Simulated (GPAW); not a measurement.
Runs of GPAW 26.7.0 on Co. The structure is hexagonal, space group P6_3/mmc (No. 194). The conventional cell has a = 2.472 Å, b = 2.472 Å, c = 4.021 Å, α = 90.00°, β = 90.00°, γ = 120.00°. Around Co (site symmetry -6m2) lie 12 Co at 2.47 Å. 

```tsv
task	level	cell	k mesh	optimizer	fmax	max steps	convergence	ranks	gap on the mesh (eV)	pressure (GPa)	moment (μB)	relaxed volume (Å³/atom)
relaxation of cell and atoms	PBEsol	relaxed	9 × 9 × 5	BFGS	0.02 eV/Å	60	density=1e-05 forces=0.0001	-	none	-0.1	3.05	(b)
relaxation of cell and atoms	PBEsol+D3	relaxed	9 × 9 × 5	BFGS	0.02 eV/Å	60	density=1e-05 forces=0.0001	-	none	0.0	3.03	(a)
relaxation of cell and atoms	PBEsol+D4	relaxed	9 × 9 × 5	BFGS	0.02 eV/Å	60	density=1e-05 forces=0.0001	-	none	-0.1	3.03	10.23
relaxation of cell and atoms	PBEsol+D3(BJ)+ATM	relaxed	9 × 9 × 5	BFGS	0.02 eV/Å	60	density=1e-05 forces=0.0001	-	none	-0.1	3.03	10.18
```

Alike in all rows: potentials or basis PAW data sets generated in the run's folder for this functional, pw; spin collinear, ferromagnetic start; cutoff (eV) 600; smearing fermi-dirac 0.05 eV.

Fill in the values left out.

(a) 10.14; (b) 10.37.

Caveats: each step starts from the last one's moments, so a moment once lost doesn't come back; the real-space grid changes only in steps as the cell moves; pairwise dispersion overbinds metals, which lowers pressure and volume (some runs).

A gap of «none» marks a metal or a gap under the smearing width.

Time and hardware: 4 timed runs behind this (inputs of 2 atoms) took 1.8 to 2 min of wall time each, on one thread of Arm Neoverse V2. For example: PBEsol cell relaxation, 1.8 min; PBEsol+D3 cell relaxation, 1.8 min; PBEsol+D4 cell relaxation, 2 min. The times give a sense of scale, and aren't a controlled comparison. The hosts were shared with other jobs, which can slow a run.
